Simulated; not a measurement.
What does this script print? It uses the DFT code, driven from Python.

Script `liluf4_plan.py`:
```python
"""Dry run for LiLuF4: grids, bands and k-points."""

from dataclasses import replace
import warnings

import dft as az


def main() -> None:
    warnings.simplefilter("ignore", az.DeckWarning)

    lattice = az.Lattice.of(
        [3.55141533, -5.18698347, 0.0],
        [3.55141533, 5.18698347, 0.0],
        [-3.52148074, 0.0, 3.60589094],
    )
    sites = [
        ("Li", [0.11992687, 0.88007313, 0.25]),
        ("Li", [0.88007313, 0.11992687, 0.75]),
        ("Lu", [0.37412961, 0.62587039, 0.75]),
        ("Lu", [0.62587039, 0.37412961, 0.25]),
        ("F", [0.62913126, 0.04092036, 0.86790846]),
        ("F", [0.75983708, 0.67340745, 0.79439158]),
        ("F", [0.32659255, 0.24016292, 0.70560842]),
        ("F", [0.37086874, 0.95907964, 0.13209154]),
        ("F", [0.67340745, 0.75983708, 0.29439158]),
        ("F", [0.24016292, 0.32659255, 0.20560842]),
        ("F", [0.04092036, 0.62913126, 0.36790846]),
        ("F", [0.95907964, 0.37086874, 0.63209154]),
    ]
    cell = az.Crystal(lattice=lattice)
    for symbol, position in sites:
        cell = cell.atom(symbol, position)

    calc = (
        cell.calculation()
        .functional("PBEsol")
        .pseudopotentials("paw")
        .kpoints(4, 4, 5, center="gamma")
        .occupations(az.OccupationsMethod.COLD, width=0.01)  # smearing steadies the SCF of a metal
    )
    for repeats in [(1, 1, 1), (2, 1, 1), (2, 2, 1), (2, 2, 2)]:
        told = replace(calc, crystal=cell.supercell(*repeats)).session().plan(dry_run=True).describe()
        print(repeats, "bands", told.n_bands, "plane waves", tuple(told.n_pw_range), "k-points", len(told.kweights), "grid", tuple(told.fft_dense), "symmetry operations", told.n_sym_ops)


if __name__ == "__main__":
    main()
```

```console
$ python liluf4_plan.py
(1, 1, 1) bands 68 plane waves (2575, 2621) k-points 27 grid (45, 45, 36) symmetry operations 4
(2, 1, 1) bands 136 plane waves (5165, 5222) k-points 42 grid (90, 45, 36) symmetry operations 4
(2, 2, 1) bands 272 plane waves (10347, 10430) k-points 27 grid (90, 90, 36) symmetry operations 16
(2, 2, 2) bands 544 plane waves (20726, 20800) k-points 27 grid (90, 90, 72) symmetry operations 32
```

The structure comes from a database and needn't be a stable phase.

The run behind this (12 atoms in its input) needed 2.3 s on one thread of Intel Xeon Platinum 8581C (Emerald Rapids). The host was shared, and the program was a development build.
